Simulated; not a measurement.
A run of the program:

File input.yaml:

```yaml
crystal:
  lattice:
    - [0.0, 2.731, 2.731]
    - [2.731, 0.0, 2.731]
    - [2.731, 2.731, 0.0]
  atoms:
    - { symbol: Ca, position: [0.0, 0.0, 0.0] }
    - { symbol: F, position: [0.75, 0.75, 0.75] }
    - { symbol: F, position: [0.25, 0.25, 0.25] }
hamiltonian:
  xc: rpbe
  pseudopotentials: { kind: paw }
  dispersion: d4
kpoints:
  mp_grid: { grid: [8, 8, 8] }
scf:
  occupations: { method: fermi_dirac, width: 0.05 }
output:
  forces: true
  stress: true
  eigenvalues: true
relax:
  f_tol: 0.01
  max_steps: 40
  cell: { stress_tol: 0.05 }
```

Potentials or basis: built-in PAW.

The run is started by

```bash
$ dft run input.yaml --threads 2 --pin off --max-ram 5632MiB --backend cpu --events-out ev --progress --plain --runs-dir out
```

Hardware: 2 threads of Intel(R) Xeon(R) 6975P-C (Granite Rapids), with other jobs on the host.

Q: How long does it take, and how much memory?

A: Run time: 3.8 s on 2 threads of Intel(R) Xeon(R) 6975P-C (Granite Rapids), on a shared host, peak memory 0.37 GiB. Counts: scf iterations 31, plane waves 869, k points 29, bands 16, ion steps 6.
